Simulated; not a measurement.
Property card for AlCr₂C

All numbers below come from DFT PBE, scalar-relativistic, plane waves, PAW.

Plane waves to 420 eV, a k mesh through Γ of 18×18×4 on the computed 8-atom cell and Gaussian smearing (0.10 eV); no spin polarisation.

The structure is relaxed at this level of theory with its symmetry kept, and needn't be the ground state of this composition.

```cif
data_structure
_symmetry_space_group_name_H-M 'P6_3/mmc'
_symmetry_Int_Tables_number 194
_cell_length_a 2.8405
_cell_length_b 2.8405
_cell_length_c 12.7034
_cell_angle_alpha 90.000
_cell_angle_beta 90.000
_cell_angle_gamma 120.000
_cell_volume 88.76
loop_
_atom_site_label
_atom_site_type_symbol
_atom_site_symmetry_multiplicity
_atom_site_Wyckoff_symbol
_atom_site_fract_x
_atom_site_fract_y
_atom_site_fract_z
_atom_site_occupancy
Al1 Al 2 d 0.66667 0.33333 0.25000 1
Cr1 Cr 4 f 0.33333 0.66667 0.41574 1
C1 C 2 a 0.00000 0.00000 0.50000 1
```

| Quantity | Value |
| --- | --- |
| Space group | P6_3/mmc (No. 194) |
| Volume per atom | 11.10 Å³ |
| Formation energy from the elements' standard states (uncorrected) | -0.181 eV/atom |
| Kohn–Sham band gap | none (metal) |
| Density of states at the Fermi level | 6.0 states/eV per cell |
| Orbital (Löwdin) character within 0.5 eV of the Fermi level | Cr 3d 91 % |

A magnetic start lost its moments in a first run, so spin was left out; other magnetic orders weren't tried.

It was relaxed from a Materials Project cell. Löwdin shares on free-atom orbitals overweight diffuse shells.

Time and hardware: one of the runs behind this, the PBE cell relaxation (8 atoms in its input), took 5.4 min on one thread of Intel Xeon at 2.5 GHz (Skylake/Cascade Lake), with a peak memory of 0.63 GiB. The command was `dft run input.yaml --threads 1 --pin off --max-ram 2560MiB --backend cpu --events-out ev --progress --plain --runs-dir out`. The host was shared, and the program was a development build.
